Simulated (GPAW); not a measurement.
Crystal: MnS.

```
Mn S
1.0
     0.00000    2.47346    2.47346
     2.47346    0.00000    2.47346
     2.47346    2.47346    0.00000
Mn S
1 1
Direct
  0.00000 0.00000 0.00000
  0.75000 0.75000 0.75000
```

The cell is a database's computed one.

Base run:

- Program: GPAW 26.7.0
- Functional: PBEsol
- Potentials or basis: PAW data sets generated in the run's folder for this functional
- Cutoff: 600 eV
- Basis: pw
- k mesh: 9 × 9 × 9
- Occupations: fermi-dirac, width 0.05 eV
- Spin: collinear spin, ferromagnetic start
- Starting moments: [4.0, 0.0] μB
- Hubbard terms: Mn d U = 3 eV

Its results: pressure 43.8 GPa; net moment 4.24 μB per cell; site moments Mn +3.88; S +0.02 μB.

Task: After a change of settings the same cell gave: pressure 68.7 GPa; net moment 4.92 μB per cell; site moments Mn +4.48; S +0.04 μB. Which change was it?
A. hubbard terms from Mn d U = 3 eV to none
B. hubbard terms from Mn d U = 3 eV to Mn d U = 8 eV
C. hubbard terms from Mn d U = 3 eV to Mn d U = 2 eV

Result: B.

Caveats: the pressure on the cell as given is tens of GPa; a cell with one magnetic atom can't hold antiferromagnetic order, which such compounds often take.

Wall-clock times with 2 atoms in the input: PBEsol+U band structure (6 runs), 68 to 74 s each; PBEsol band structure, 1.7 min. They ran on one thread of Arm Neoverse V1. Each time covers all that its run computed. The hosts were shared with other jobs.
